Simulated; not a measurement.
Structures of Sn4Pt: which is lowest?

Plane-wave DFT with scalar-relativistic PAW potentials, cutoff 420 eV, Γ-centred meshes chosen by cell and gap, Gaussian smearing with energies taken to zero width. Every cell was relaxed (cell and atoms) in a run of its own, within the symmetry of its start. Functional: PBE.

Relaxed structures (starts from databases or built by putting these elements on another compound's sites):
A. Im-3m, 5 atoms in the computed cell, a = 6.524 Å; sites (symmetry × multiplicity) Sn .-3m × 8, Pt m-3m × 2; start: built
B. Ccce, 10 atoms in the computed cell, a = 6.533 Å, b = 11.672 Å, c = 6.503 Å; sites (symmetry × multiplicity) Sn 1 × 16, Pt 222 × 4; start: database

Problem. Rank them by energy. Could pressure change the order?

Solution.
| structure | group | E − E(lowest) (meV/atom) | V (Å³/atom) | gap on mesh (eV) |
| --- | --- | --- | --- | --- |
| B | Ccce | 0.0 | 24.79 | 0.00 |
| A | Im-3m | 291 | 27.77 | 0.00 |

B is lowest, 291 meV/atom under A. The lowest is also the densest of these, so pressure wouldn't bring one of the others in at first order. Other structures may lie lower than all of these, and vibrations aren't counted.

Spin-orbit coupling is left out, which matters for the bands of heavy elements.

Of two timed runs behind this (PBE cell relaxation; inputs of 5 to 10 atoms), the shorter took 19 s of wall time and the longer 8 min, on one thread of Arm Neoverse V1 or Intel Xeon 6975P-C (Granite Rapids). The hosts were shared, so the times are rough. The program was a development build.
